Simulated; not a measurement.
# LaTl3: what the sphere radii change

How much do the results for LaTl3 depend on the sphere radii?

Method: DFT, PBE, all-electron LAPW, scalar-relativistic.

## (1) The starting structure

Symmetry: Pm-3m, No. 221, cubic system. The conventional cell has a = 4.862 Å, b = 4.862 Å, c = 4.862 Å, α = 90.00°, β = 90.00°, γ = 90.00°. La (site symmetry m-3m) is surrounded by 12 Tl at 3.44 Å. Tl (site symmetry 4/mmm) has 4 La at 3.44 Å and 8 Tl at 3.44 Å as nearest neighbours.

Coordinates:

```cif
data_structure
_symmetry_space_group_name_H-M 'P 1'
_symmetry_Int_Tables_number 1
_cell_length_a 4.8619
_cell_length_b 4.8619
_cell_length_c 4.8619
_cell_angle_alpha 90.000
_cell_angle_beta 90.000
_cell_angle_gamma 90.000
_cell_volume 114.93
loop_
_atom_site_label
_atom_site_type_symbol
_atom_site_fract_x
_atom_site_fract_y
_atom_site_fract_z
_atom_site_occupancy
La1 La 0.00000 0.00000 0.00000 1
Tl1 Tl 0.00000 0.50000 0.50000 1
Tl2 Tl 0.50000 0.50000 0.00000 1
Tl3 Tl 0.50000 0.00000 0.50000 1
```

The cell is one relaxed in the Materials Project, used as it stands.

Atoms are numbered in the order of the input: La1, Tl2, Tl3, Tl4.

## (2) With all sphere radii typed as 1.031 Å

input.yaml

```yaml
crystal:
  lattice:
    - [4.86194488, 0.0, 0.0]
    - [0.0, 4.86194488, 0.0]
    - [0.0, 0.0, 4.86194488]
  atoms:
    - { symbol: La, position: [0.0, 0.0, 0.0] }
    - { symbol: Tl, position: [0.0, 0.5, 0.5] }
    - { symbol: Tl, position: [0.5, 0.5, 0.0] }
    - { symbol: Tl, position: [0.5, 0.0, 0.5] }
kpoints:
  mp_grid: { grid: [8, 8, 8] }
scf:
  occupations: { method: fermi_dirac, width: 0.03 }
hamiltonian:
  xc: pbe
  pseudopotentials:
    kind: all_electron
    lapw: { basis_error: 0.001, muffin_tin_radii: { Tl: 1.031, La: 1.031 } }
output:
  forces: true
  stress: true
  eigenvalues: true
```

Run with:

```bash
dft run input.yaml --threads 1 --pin off --max-ram 4096MiB --backend cpu --events-out ev --progress --plain --runs-dir out
```

## (3) With all sphere radii typed as 1.238 Å

input.yaml: that of step 2 with these lines changed.

```diff
@@ -18,3 +18,3 @@
     kind: all_electron
-    lapw: { basis_error: 0.001, muffin_tin_radii: { Tl: 1.031, La: 1.031 } }
+    lapw: { basis_error: 0.001, muffin_tin_radii: { Tl: 1.238, La: 1.238 } }
 output:
```

## (4) With all sphere radii typed as 1.444 Å

input.yaml: that of step 3 with these lines changed.

```diff
@@ -18,3 +18,3 @@
     kind: all_electron
-    lapw: { basis_error: 0.001, muffin_tin_radii: { Tl: 1.238, La: 1.238 } }
+    lapw: { basis_error: 0.001, muffin_tin_radii: { Tl: 1.444, La: 1.444 } }
 output:
```

(Steps that only read results are left out.)

What does the calculation give? Wanted: pressure, in all runs.

As calculated:

| quantity | value |
| --- | --- |
| largest change of energy from «all sphere radii typed as 1.031 Å» (zero smearing) | -0.1 meV/atom (all sphere radii typed as 1.444 Å) |
| pressure, in all runs (LAPW) | 1.19 GPa |

What this shows: Across the runs the energy spans 0.1 meV/atom. A complete basis would give the same answer for any radius, so the spread shows part of the basis error. The pressure spans under 0.01 GPa (LAPW). Spin-orbit coupling is left out, though the cell holds Tl; in elements this heavy it can shift bands and gaps by tenths of an eV.

Cost: 3 timed runs behind this (inputs of 4 atoms) took 2.5 to 7.4 min of wall time each, on one thread of Intel Xeon at 2.5 GHz (Skylake/Cascade Lake). The hosts were shared, and the program was a development build.
